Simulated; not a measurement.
The system is AgI.

```
I Ag
1.0
     0.00000    3.23650    3.23650
     3.23650    0.00000    3.23650
     3.23650    3.23650    0.00000
I Ag
1 1
Direct
  0.75000 0.75000 0.75000
  0.00000 0.00000 0.00000
```

Measurements of this composition are mostly on another form, of space group No. 229.

Base run:

* Program: an electronic-structure code
* Functional: PBE
* Potentials or basis: built-in PAW
* Cutoff: 420 eV (not typed: the program's choice for these potentials)
* k mesh: 7 × 7 × 7
* Occupations: fermi-dirac, width 0.05 eV
* Spin: no spin polarisation
* Hubbard terms: Ag d U = 2 eV

Its results: band gap on the k mesh 1.59 eV, direct; pressure 2.5 GPa.

Q: The run is repeated on the same cell with these changes: hubbard terms from Ag d U = 2 eV to Ag d U = 5 eV. What comes out?

A: Band gap on the k mesh 1.87 eV, direct; pressure 2.9 GPa.

Caveats: odd divisions of the mesh miss points on the zone boundary, where band edges often lie, so the gap on the mesh can be too wide; spin-orbit coupling is left out, which moves the levels of the heavy elements; the density of states is complete only up to the lowest level of the last band computed.

Of two timed runs behind this (inputs of 2 atoms), the shorter needed 4.3 s of wall time and the longer 4.5 s, on 2 threads of Arm Neoverse V2. Launch command: `dft run input.yaml --threads 2 --pin off --max-ram 5632MiB --backend cpu --events-out ev --progress --plain --runs-dir out`. The hosts were shared, so the times are rough. The program was a development build.
